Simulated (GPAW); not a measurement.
A calculation with GPAW 26.7.0 of SbAs (native input, Cartesian positions):

run.py

```python
from ase.io import read
from gpaw import PW
from gpaw.dft import DFT

atoms = read('SbAs.xyz')

dft = DFT(atoms,
          mode=PW(600),
          xc='PBE',
          kpts={'size': (8, 8, 8), 'gamma': True},
          occupations={'name': 'fermi-dirac', 'width': 0.05},
          nbands=19,
          convergence={'density': 1e-05, 'energy': 1e-05},
          maxiter=150,
          txt='gpaw.txt')
print(f'Energy: {dft.calculate_energy():.6f} eV')
print('Forces (eV/A):')
print(dft.calculate_forces().round(4))
print('Stress (eV/A^3):', dft.calculate_stress().round(6))
dft.write_gpw_file('gs.gpw')
```

The input SbAs.xyz:

```xyz
2
Lattice="2.0327141219 1.1735880455 3.7165943000 -2.0327141219 1.1735880455 3.7165943000 0.0000000000 -2.3471760909 3.7165943000" Properties=species:S:1:pos:R:3 pbc="T T T"
Sb     0.0000000000      0.0000000001      8.5953853658
As     0.0000000000      0.0000000000      2.5544198338
```

Potentials or basis: GPAW PAW data sets (gpaw-data 1.2.1), pw.

The run is started by

```bash
$ OMP_NUM_THREADS=1 python run.py
```

The cell is a database's computed one.

Question: Write the same calculation in another form: ASE script, structure typed inline.

Answer: As run:

Contents of run.py:

```python
from ase import Atoms
from ase.dft.bandgap import bandgap
from ase.io import write
from ase.units import Bohr, GPa
from gpaw import GPAW, PW
from gpaw.elf import elf_from_dft_calculation

atoms = Atoms(['Sb', 'As'],
              cell=[[2.0327141219, 1.1735880455, 3.7165943],
                    [-2.0327141219, 1.1735880455, 3.7165943],
                    [0.0, -2.3471760909, 3.7165943]],
              scaled_positions=[[0.77090159, 0.77090159, 0.77090159],
                                [0.22910041, 0.22910041, 0.22910041]],
              pbc=True)

calc = GPAW(mode=PW(600),
            xc='PBE',
            kpts={'size': (8, 8, 8), 'gamma': True},
            occupations={'name': 'fermi-dirac', 'width': 0.05},
            nbands=19,
            convergence={'density': 1e-05, 'energy': 1e-05},
            maxiter=150,
            txt='gpaw.txt')
atoms.calc = calc
energy = atoms.get_potential_energy()
forces = atoms.get_forces()
stress = atoms.get_stress()
calc.write('gs.gpw')
write('result.traj', atoms)
print(f'Energy: {energy:.6f} eV')
print('Forces (eV/A):')
print(forces.round(4))
print('Stress (GPa):', (stress / GPa).round(3))
print('Fermi level:', round(calc.get_fermi_level(), 4), 'eV')
print(f'Gap: {bandgap(calc)[0]:.4f} eV, direct: {bandgap(calc, direct=True)[0]:.4f} eV')

# fields on the real-space grid
write('density.cube', atoms, data=calc.get_pseudo_density() * Bohr**3)
write('potential.cube', atoms, data=calc.get_electrostatic_potential())
write('elf.cube', atoms, data=elf_from_dft_calculation(calc).data)
```

Potentials or basis: GPAW PAW data sets (gpaw-data 1.2.1), pw.

Launch:

```bash
$ OMP_NUM_THREADS=1 python run.py
```

Both were run:

|  | native input, Cartesian positions | ASE script, structure typed inline |
| --- | --- | --- |
| Pressure | 1.0 GPa | 1.0 GPa |
| Largest force | 0.161 eV/Å | 0.161 eV/Å |
| Band gap on the k mesh | none (metal or under the smearing width) | none (metal or under the smearing width) |

Keys that steer only the numerical path or the files written may differ.

Two timed runs behind this (PBE single point; inputs of 2 atoms) took 38 s of wall time each, on one thread of Arm Neoverse V1. The hosts were shared, so the times are rough.
